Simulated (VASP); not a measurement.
YSi2:

```xyz
3
Lattice="4.0755 0.0000 0.0000 -2.0377 3.5295 0.0000 0.0000 0.0000 3.9901" Properties=species:S:1:pos:R:3 pbc="T T T"
Y     0.0000    0.0000    0.0000
Si    0.0000    2.3530    1.9951
Si    2.0377    1.1765    1.9951
```

The cell comes from a database or a generator and needn't be the stable form of this composition.

| Property | Result |
| --- | --- |
| Program | VASP 6.6.1 |
| Task | relaxation of cell and atoms |
| Functional | PBEsol |
| Potentials or basis | VASP PAW PBE potentials, release 64 (Y_sv, Si) |
| Cutoff | 300 eV |
| k mesh | 12 × 12 × 10 |
| Occupations | gaussian, width 0.1 eV |
| Spin | no spin polarisation |

At the start: pressure -2.4 GPa; volume 19.13 Å³/atom.

Question: Where does the relaxation end?

Answer: Over 5 steps the energy falls by 6.1 meV/atom and the volume is 18.55 Å³/atom (-3.1 %); space group P6/mmm (No. 191, to 0.05 Å).

The path:
```csv
step,energy change (eV),largest force (eV/Å),pressure (GPa),volume (Å³)
1,0.0000,0.0000,-2.42,57.40
2,-0.0135,0.0000,1.26,55.03
3,-0.0154,0.0000,0.27,55.62
4,-0.0180,0.0000,0.11,55.63
5,-0.0184,0.0000,0.02,55.64
```

Final structure:
```xyz
3
Lattice="4.0650 0.0000 0.0000 -2.0325 3.5204 0.0000 0.0000 0.0000 3.8880" Properties=species:S:1:pos:R:3 pbc="T T T"
Y     0.0000    0.0000    0.0000
Si    0.0000    2.3469    1.9440
Si    2.0325    1.1735    1.9440
```

Caveat: the cutoff is under 1.25 times the usual one of these potentials, so pressure, stress and relaxed cells hold a basis-set (Pulay) error; the PAW data sets were made with another functional, which shifts forces and pressure a little.

Timing: the PBEsol cell relaxation behind this (3 atoms in its input) took 48 s on one MPI rank of Intel Xeon 6975P-C (Granite Rapids). Launch command: `mpirun -np 1 vasp_std > vasp.out`. The host was shared, so the time is rough.
